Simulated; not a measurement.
**ZrO$_{2}$ (P4_2/nmc), ideal shear of a crystal plane**

Method: DFT PBE, scalar-relativistic, plane waves, PAW. Cutoff 420 eV, Γ-centred 6×6×2 k-points, Gaussian smearing of 0.05 eV. No spin polarisation. Energies are free energies at this smearing, counted from the undisturbed cell; pressure is positive in compression.

The starting cell (relaxed at this level; this form isn't the usual structure):

```xyz
12
Lattice="-3.6211 0.0000 0.0000 0.0000 -3.6211 0.0000 0.0000 0.0000 10.5649" Properties=species:S:1:pos:R:3 pbc="T T T"
Zr    0.0000    0.0000    7.4145
Zr    0.0000    0.0000    2.1320
Zr   -1.8105   -1.8105   10.0557
Zr   -1.8105   -1.8105    4.7732
O     0.0000   -1.8105    8.4329
O     0.0000   -1.8105    3.1504
O     0.0000   -1.8105    0.5092
O     0.0000   -1.8105    5.7916
O    -1.8105    0.0000    9.0373
O    -1.8105    0.0000    3.7548
O    -1.8105    0.0000    1.1136
O    -1.8105    0.0000    6.3961
```

The cut lies on the cell's a–b face, a (0 0 1) plane (indices in the standard cell, whose axes needn't be the Cartesian ones shown) of area 13.11 Å², between layers 1.02 Å apart. Vector c is tilted by f times 1·a − 1·b (length 5.121 Å) with the atoms' Cartesian places fixed: one unrelaxed fault a cell. The traction is dγ/du, the slope of γ against the slip u in Å. Some rows repeat others by symmetry and weren't run.

```
     f  γ (mJ/m²) traction (GPa)
0.0000          0             0.0
0.0833        595            28.9
0.1667       2384            50.2
0.2500       4243            30.1
0.3333       4834             2.2
0.4167       4974             8.2
0.5000       5326             0.0
0.5833       4974            -8.2
0.6667       4834            -2.2
0.7500       4243           -30.1
0.8333       2384           -50.2
0.9167        595           -28.9
```

Read off the first barrier and the stress needed to climb it, and compare with Frenkel's sinusoid.

The first sampled maximum lies at f = 0.500, a slip of 2.56 Å, with γ ≈ 5326 mJ/m², which stands in for the unstable fault energy γ_us, and the steepest sampled slope before it is 50.2 GPa. A sinusoid γ = γ_us sin²(πu/λ) with its maximum there has λ = 5.12 Å and a largest slope πγ_us/λ = 32.7 GPa (1 mJ/m² per Å = 0.01 GPa).

Is there a metastable fault on this line?

Apart from points where γ returns to about zero, no local minimum shows among the samples, so at this sampling the line offers no fault for a dislocation to split on; a fault can still lie off the line.

The cut is rigid; relaxing the faces lowers these energies and usually the stresses.

Cost: 7 runs of about 2.8 core-minutes in all, on Arm Neoverse V2 (shared hosts).